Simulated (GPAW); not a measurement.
Runs of GPAW 26.7.0 on AlNi. The structure is cubic, space group Pm-3m (No. 221). The conventional cell has a = 2.881 Å, b = 2.881 Å, c = 2.881 Å, α = 90.00°, β = 90.00°, γ = 90.00°. Around Ni (site symmetry m-3m) lie 8 Al at 2.50 Å. Al (site symmetry m-3m) has 8 Ni at 2.50 Å as nearest neighbours. 

```tsv
level	gap on the mesh (eV)	pressure (GPa)	moment (μB)	relaxed volume (Å³/atom)
PBEsol+D4	none	0.2	0.00	11.58
PBEsol+D3(BJ)+ATM	none	0.3	0.00	(a)
PBEsol	none	0.0	0.00	11.80
PBEsol+D3	none	0.3	0.00	11.47
PBEsol+D3(BJ)	none	0.0	0.00	(b)
```

Alike in all rows: task relaxation of cell and atoms; potentials or basis PAW data sets generated in the run's folder for this functional, pw; spin collinear, ferromagnetic start; cell relaxed; k mesh 9 × 9 × 9; cutoff (eV) 600; smearing fermi-dirac 0.05 eV.

Q: Estimate the missing entries.

A: (a) 11.49; (b) 11.43.

Caveats: each step starts from the last one's moments, so a moment once lost doesn't come back; the stock nickel data set gives pressures a few GPa off other programs; the real-space grid changes only in steps as the cell moves; pairwise dispersion overbinds metals, which lowers pressure and volume (some runs).

A gap of «none» marks a metal or a gap under the smearing width.

Timing: 5 timed runs behind this (inputs of 2 atoms) took 83 s to 1.8 min of wall time each (median 88 s), on one thread of Arm Neoverse V1. Of these: PBEsol cell relaxation, 83 s; PBEsol+D3 cell relaxation, 84 s; PBEsol+D4 cell relaxation, 89 s; PBEsol+D3(BJ) cell relaxation, 1.8 min. Each time covers all that its run computed. The hosts were shared, so the times are rough.
